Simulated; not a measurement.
Crystal: YN.

```
Y N
1.0
     0.00000    2.43850    2.43850
     2.43850    0.00000    2.43850
     2.43850    2.43850    0.00000
Y N
1 1
Direct
  0.00000 0.00000 0.00000
  0.50000 0.50000 0.50000
```

```yaml
Program: an electronic-structure code
Task: single point
Functional: PBE
Potentials_or_basis: all-electron LAPW, scalar-relativistic
Cutoff: 246 eV (chosen from the basis error)
Basis_error_allowed: 0.001 eV/atom
k_mesh: 9 × 9 × 9
Occupations: fermi-dirac, width 0.05 eV
Spin: no spin polarisation
```

On this cell: pressure 3.0 GPa; largest force zero by symmetry; band gap on the k mesh 0.24 eV, indirect (least direct gap 0.64 eV).

The same run follows on a disturbed copy (atoms moved at random, drawn with an rms of 0.05 Å):

```xyz
2
Lattice="0.0000 2.4385 2.4385 2.4385 0.0000 2.4385 2.4385 2.4385 0.0000" Properties=species:S:1:pos:R:3 pbc="T T T"
Y    -0.0001    0.0723   -0.0143
N     2.4711    2.4349    2.4272
```

Problem. What changes?

Solution. The energy moves by +2.8 meV/atom; pressure 3.2 GPa; largest force 0.163 eV/Å; band gap on the k mesh 0.34 eV, indirect (least direct gap 0.70 eV).

Forces in eV/Å, atoms in the order of the input:
```
Y    0.053 -0.154  0.005
N   -0.053  0.154 -0.005
```

Stress tensor (GPa, compression positive):
```
2.94 0.08 0.00
0.08 3.95 0.01
0.00 0.01 2.69
```

Caveats: an odd mesh through Γ misses points on the zone boundary, where band edges often lie.

Of two timed runs behind this (PBE single point; inputs of 2 atoms), the shorter took 6.3 s of wall time and the longer 62 s, on one thread of Intel Xeon 6975P-C (Granite Rapids). Launch command: `dft run input.yaml --threads 1 --pin off --max-ram 2560MiB --backend cpu --events-out ev --progress --plain --runs-dir out`. The hosts were shared, so the times are rough. The program was a development build.
